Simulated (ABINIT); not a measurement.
# TaRu (Cmmm) in ABINIT: further runs, part 2 of 2

ABINIT 10.8.3 (patched build). Earlier steps stand in the parts before.

## Step 5: Single point, revPBE

The input, run.abi:

```
# Pseudopotentials
pp_dirpath "./"
pseudos "Ta.GGA_PBE-JTH.xml, Ru.GGA_PBE-JTH.xml"

# Structure
acell 2.8669271063 2.8669271063 4.162423 Angstrom
rprim
     0.5769668843    -0.8167675400     0.0000000000
     0.5769668843     0.8167675400     0.0000000000
     0.0000000000     0.0000000000     1.0000000000
ntypat 2
znucl 73 44
natom 2
typat 1 2
xred
     0.5000000000     0.5000000000     0.5000000000
     0.0000000000     0.0000000000     0.0000000000
chkprim 0
chksymtnons 0
tolsym 1.0e-6

# Plane-wave basis
ecut 625.861884 eV
pawecutdg 45.0
pawxcdev 0

# k points
kptopt 1
ngkpt 10 10 7
nshiftk 1
shiftk 0.0 0.0 0.0

# Exchange and correlation
ixc 14

# Bands and occupations
nband 19
occopt 3
tsmear 0.05 eV

# SCF cycle
nstep 100
tolvrs 1.0e-9

# Output
iomode 3
prtwf 0
prtden 0
prteig 0
prtebands 0
```

Potentials or basis: JTH PAW PBE v2.0.

Started as:

```bash
abinit run.abi > log 2>&1
```

run.abo:

```text
.Version 10.8.3 of ABINIT
 Symmetries : space group Cm m m (# 65); Bravais oC (1-face-center ortho.)
================================================================================
 Values of the parameters that define the memory need of the present run
     intxc =       0    ionmov =       0      iscf =      17    lmnmax =      18
     lnmax =       6     mgfft =      36  mpssoang =       3    mqgrid =    3001
     natom =       2  nloc_mem =       2    nspden =       1   nspinor =       1
    nsppol =       1      nsym =       8    n1xccc =       1    ntypat =       2
    occopt =       3   xclevel =       2
       mpw =        1164          nfft =       20736          nkpt =         124
 PAW method is used; the additional fine FFT grid is defined by:
   mgfftf=        48    nfftf =     62208
================================================================================
================================================================================

--------------------------------------------------------------------------------
------------- Echo of variables that govern the present computation ------------
--------------------------------------------------------------------------------
 -outvars: echo values of preprocessed input variables --------
            acell      5.4177070538E+00  5.4177070538E+00  7.8658394902E+00 Bohr
              amu      1.80947900E+02  1.01070000E+02
          chkprim           0
      chksymtnons           0
             ecut      2.30000000E+01 Hartree
                       outvar_i_n : Printing only first  50 k-points.
              ixc          14
                       outvar_i_n : Printing only first  50 k-points.
         kptrlatt       10    0    0      0   10    0      0    0    7
          kptrlen      5.41770705E+01
            natom           2
            nband          19
            ngfft          24      24      36
          ngfftdg          36      36      48
             nkpt         124
            nstep         100
             nsym           8
           ntypat           2
                       prtocc : prtvol=0, do not print more k-points.
           occopt           3
        pawecutdg      4.50000000E+01 Hartree
         pawxcdev           0
           prtden           0
        prtebands           0
           prteig           0
            prtwf           0
            rprim      5.7696688430E-01 -8.1676754000E-01  0.0000000000E+00
                       5.7696688430E-01  8.1676754000E-01  0.0000000000E+00
                       0.0000000000E+00  0.0000000000E+00  1.0000000000E+00
          spgroup          65
           tolsym      1.00000000E-06
           tolvrs      1.00000000E-09
           tsmear      1.83746611E-03 Hartree
            typat      1  2
           useylm           1
                       outvars : Printing only first  50 k-points.
           xangst      1.6541220000E+00  0.0000000000E+00  2.0812115000E+00
                       0.0000000000E+00  0.0000000000E+00  0.0000000000E+00
            xcart      3.1258375589E+00  0.0000000000E+00  3.9329197451E+00
                       0.0000000000E+00  0.0000000000E+00  0.0000000000E+00
             xred      5.0000000000E-01  5.0000000000E-01  5.0000000000E-01
                       0.0000000000E+00  0.0000000000E+00  0.0000000000E+00
            znucl       73.00000   44.00000

================================================================================

 chkinp: Checking input parameters for consistency.

================================================================================
== DATASET  1 ==================================================================

--- !DatasetInfo
iteration_state: {dtset: 1, }
dimensions: {natom: 2, nkpt: 124, mband: 19, nsppol: 1, nspinor: 1, nspden: 1, mpw: 1164, }
cutoff_energies: {ecut:  23.0, pawecutdg:  45.0, }
electrons: {nelect:   2.90000000E+01, charge:   0.00000000E+00, occopt:   3.00000000E+00, tsmear:   1.83746611E-03, }
meta: {optdriver: 0, ionmov: 0, optcell: 0, iscf: 17, paral_kgb: 0, }
[... 100 lines left out ...]
force_length_stats: {min:   0.00000000E+00, max:   0.00000000E+00, mean:   0.00000000E+00, }
...

 Integrated electronic density in atomic spheres:
 ------------------------------------------------
 Atom  Sphere_radius  Integrated_density
    1        2.41973         10.61099381
    2        2.21047         13.72178662

================================================================================

 ----iterations are completed or convergence reached----

 Mean square residual over all n,k,spin=   34.846E-08; max=  34.772E-05
 reduced coordinates (array xred) for    2 atoms
       0.500000000000      0.500000000000      0.500000000000
       0.000000000000      0.000000000000      0.000000000000
 rms dE/dt=  0.0000E+00; max dE/dt=  0.0000E+00; dE/dt below (all hartree)
    1       0.000000000000      0.000000000000      0.000000000000
    2       0.000000000000      0.000000000000      0.000000000000

 cartesian coordinates (angstrom) at end:
    1      1.65412200003713     0.00000000000000     2.08121150000000
    2      0.00000000000000     0.00000000000000     0.00000000000000

 cartesian forces (hartree/bohr) at end:
    1     -0.00000000000000    -0.00000000000000    -0.00000000000000
    2     -0.00000000000000    -0.00000000000000    -0.00000000000000
 frms,max,avg= 0.0000000E+00 0.0000000E+00   0.000E+00  0.000E+00  0.000E+00 h/b

 cartesian forces (eV/Angstrom) at end:
    1     -0.00000000000000    -0.00000000000000    -0.00000000000000
    2     -0.00000000000000    -0.00000000000000    -0.00000000000000
 frms,max,avg= 0.0000000E+00 0.0000000E+00   0.000E+00  0.000E+00  0.000E+00 e/A
 length scales=  5.417707053848  5.417707053848  7.865839490179 bohr
              =  2.866927106300  2.866927106300  4.162423000000 angstroms
 Fermi (or HOMO) energy (hartree) =   0.25640   Average Vxc (hartree)=  -0.46733
 Eigenvalues (hartree) for nkpt= 124  k points:
 kpt#   1, nband= 19, wtk=  0.00143, kpt=  0.0000  0.0000  0.0000 (reduced coord)
  -2.41478   -2.24228   -1.31657   -1.30889   -1.30253   -1.01235   -0.99666   -0.99158
  -0.04497    0.05674    0.12315    0.15837    0.19751    0.24405    0.24566    0.29279
   0.34791    0.38711    0.39402
      occupation numbers for kpt#   1
   2.00000    2.00000    2.00000    2.00000    2.00000    2.00000    2.00000    2.00000
   2.00000    2.00000    2.00000    2.00000    2.00000    1.99760    1.99423    0.00000
   0.00000    0.00000    0.00000
 prteigrs : prtvol=0 or 1, do not print more k-points.

--- !EnergyTerms
iteration_state     : {dtset: 1, }
comment             : Components of total free energy in Hartree
kinetic             :  1.74972255680136E+01
hartree             :  2.40386872128032E+01
xc                  : -1.20538869524711E+01
Ewald energy        : -1.27702924663812E+02
psp_core            :  1.45358563355674E+01
local_psp           : -6.13398759832850E+01
PAW spherical_terms : -9.49228108326177E+00
internal            : -1.54517199566446E+02
'-kT*entropy'       : -7.31570746347621E-04
total_energy        : -1.54517931137192E+02
total_energy_eV     : -4.20464710610403E+03
...

--- !EnergyTermsDC
iteration_state     : {dtset: 1, }
comment             : '"Double-counting" decomposition of free energy'
band_energy         : -2.12973344214760E+01
Ewald energy        : -1.27702924663812E+02
psp_core            :  1.45358563355674E+01
xc_dc               : -2.70285066497549E+01
PAW spherical_terms :  6.97570332196082E+00
internal            : -1.54517206077515E+02
'-kT*entropy'       : -7.31570746347621E-04
total_energy_dc     : -1.54517937648261E+02
total_energy_dc_eV  : -4.20464728327925E+03
...

--- !EnergyTermsWithPAWCore
iteration_state     : {dtset: 1, }
comment             : 'Components of total free energy, including PAW core contributions'
Total energy        : -2.01365376827645E+04
Total energy DC     : -2.01365376892756E+04
Total energy (eV)   : -5.47943104542457E+05
Total energy DC (eV): -5.47943104719632E+05
...

 Cartesian components of stress tensor (hartree/bohr^3)
  sigma(1 1)= -9.20349379E-05  sigma(3 2)=  0.00000000E+00
  sigma(2 2)=  8.87630038E-06  sigma(3 1)=  0.00000000E+00
  sigma(3 3)= -8.55030731E-05  sigma(2 1)=  0.00000000E+00

-Cartesian components of stress tensor (GPa)         [Pressure=  1.6541E+00 GPa]
- sigma(1 1)= -2.70776136E+00  sigma(3 2)=  0.00000000E+00
- sigma(2 2)=  2.61149773E-01  sigma(3 1)=  0.00000000E+00
- sigma(3 3)= -2.51558726E+00  sigma(2 1)=  0.00000000E+00

== END DATASET(S) ==============================================================
================================================================================

 -outvars: echo values of variables after computation  --------
            acell      5.4177070538E+00  5.4177070538E+00  7.8658394902E+00 Bohr
           etotal     -1.5451793765E+02
            fcart     -0.0000000000E+00 -0.0000000000E+00 -0.0000000000E+00
                      -0.0000000000E+00 -0.0000000000E+00 -0.0000000000E+00
            rprim      5.7696688430E-01 -8.1676754000E-01  0.0000000000E+00
                       5.7696688430E-01  8.1676754000E-01  0.0000000000E+00
                       0.0000000000E+00  0.0000000000E+00  1.0000000000E+00
           strten     -9.2034937872E-05  8.8763003842E-06 -8.5503073106E-05
                       0.0000000000E+00  0.0000000000E+00  0.0000000000E+00
           xangst      1.6541220000E+00  0.0000000000E+00  2.0812115000E+00
                       0.0000000000E+00  0.0000000000E+00  0.0000000000E+00
             xred      5.0000000000E-01  5.0000000000E-01  5.0000000000E-01
                       0.0000000000E+00  0.0000000000E+00  0.0000000000E+00
 Calculation completed.
```

What came out:

- Free energy: -4204.6473 eV
- Pressure: 1.7 GPa
- Band gap on the k mesh: none (metal or under the smearing width)
- Valence electrons inside the program's atomic spheres: Ta 10.61; Ru 13.72

Stress tensor (GPa, compression positive):
```
 2.71  0.00  0.00
 0.00 -0.26  0.00
 0.00  0.00  2.52
```

Levels at points of the mesh, in eV from the Fermi level:
```csv
k point,band 11,band 12,band 13,band 14,band 15,band 16,band 17,band 18
"(0.00, 0.00, 0.00)",-3.63,-2.67,-1.60,-0.34,-0.29,0.99,2.49,3.56
"(0.50, 0.00, 0.00)",-3.07,-2.65,-1.84,-1.47,-0.76,0.01,2.88,3.43
"(0.50, 0.50, 0.00)",-5.08,-4.10,0.55,1.09,1.87,3.07,4.03,5.22
```

Caveat: the PAW data sets were made with another functional, which shifts forces and pressure a little. Spin-orbit coupling is left out, which matters for the levels of Ta.

## Step 6: Summary

| level | gap on the mesh (eV) | pressure (GPa) |
| --- | --- | --- |
| AM05 | none | -9.9 |
| r2SCAN | none | -4.5 |
| SCAN | none | -9.7 |
| revPBE | none | 1.7 |

Alike in all rows: task single point; potentials or basis JTH PAW PBE v2.0; no spin polarisation; cell as given; k mesh 10 × 10 × 7; cutoff (eV) 626; smearing fermi-dirac 0.05 eV.

Every run on the cell as given and a fine mesh finds a metal. The pressure there spans -9.9 GPa (AM05) to 1.7 GPa (revPBE); a positive pressure means that this level wants a larger cell, a negative one a smaller.

Caveats: the PAW data sets were made with another functional, which shifts forces and pressure a little; totals of a meta-GGA on PAW files have another zero than those of a GGA (some runs).

Total energies depend on the potentials used, so only differences within one code and one set of settings carry meaning.
